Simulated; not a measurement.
# InP (F-43m), ideal shear of a crystal plane

Computed with DFT r2SCAN, scalar-relativistic, plane waves, PAW. The runs took a 500 eV cutoff, a Γ-centred 7×7×3 mesh and Gaussian smearing (0.05 eV). No spin polarisation. Energies are free energies at this smearing, counted from the undisturbed cell; pressure is positive in compression.

The starting cell (relaxed at this level):

```
In P
1.0
     2.95357   -2.95357    0.00000
     2.95357    0.00000   -2.95357
     5.90714    5.90714    5.90714
In P
3 3
Direct
  0.00000 0.00000 0.79170
  0.33333 0.33333 0.45837
  0.66667 0.66667 0.12503
  0.66667 0.66667 0.87503
  0.00000 0.00000 0.54170
  0.33333 0.33333 0.20837
```

The cut lies on the cell's a–b face, a (1 -1 1) plane (indices in the standard cell, whose axes needn't be the Cartesian ones shown) of area 15.11 Å², between layers 2.56 Å apart. Vector c is tilted by f times 1·a + 1·b (length 7.235 Å) with the atoms' Cartesian places fixed: one unrelaxed fault a cell. The traction is dγ/du, the slope of γ against the slip u in Å.

```
     f  γ (mJ/m²) traction (GPa)
0.0000          0             0.0
0.0833        138             4.9
0.1667        598            10.0
0.2500       1220             9.2
0.3333       1521             0.0
0.4167       1327            -4.8
0.5000       1085            -2.6
0.5833       1032             0.6
0.6667       1082             0.0
0.7500        920            -5.6
0.8333        489            -7.5
0.9167        122            -4.1
```

**Question.** Read off the first barrier and the stress needed to climb it, and compare with Frenkel's sinusoid.

**Answer.** The first sampled maximum lies at f = 0.333, a slip of 2.41 Å, with γ ≈ 1521 mJ/m², which stands in for the unstable fault energy γ_us, and the steepest sampled slope before it is 10.0 GPa. A sinusoid γ = γ_us sin²(πu/λ) with its maximum there has λ = 4.82 Å and a largest slope πγ_us/λ = 9.9 GPa (1 mJ/m² per Å = 0.01 GPa). The stand-in is too high: a rotation axis of order three or more passes through this point, so the curvature is the same in every direction of the plane and the point is a peak of the γ-surface, which slip goes round.

**Question.** Is there a metastable fault on this line?

**Answer.** The samples dip to a local minimum of 1032 mJ/m² at f = 0.583. It lies off the rotation axes, between two maxima that lie on them, so it is most likely the pass between two peaks of the γ-surface: a saddle for slip across the line, a better estimate of γ_us, and no metastable fault.

The cut is rigid; relaxing the faces lowers these energies and usually the stresses.

Cost: 12 runs of about 8.6 core-minutes in all, on Intel Xeon Platinum 8175M (Skylake/Cascade Lake) (shared hosts).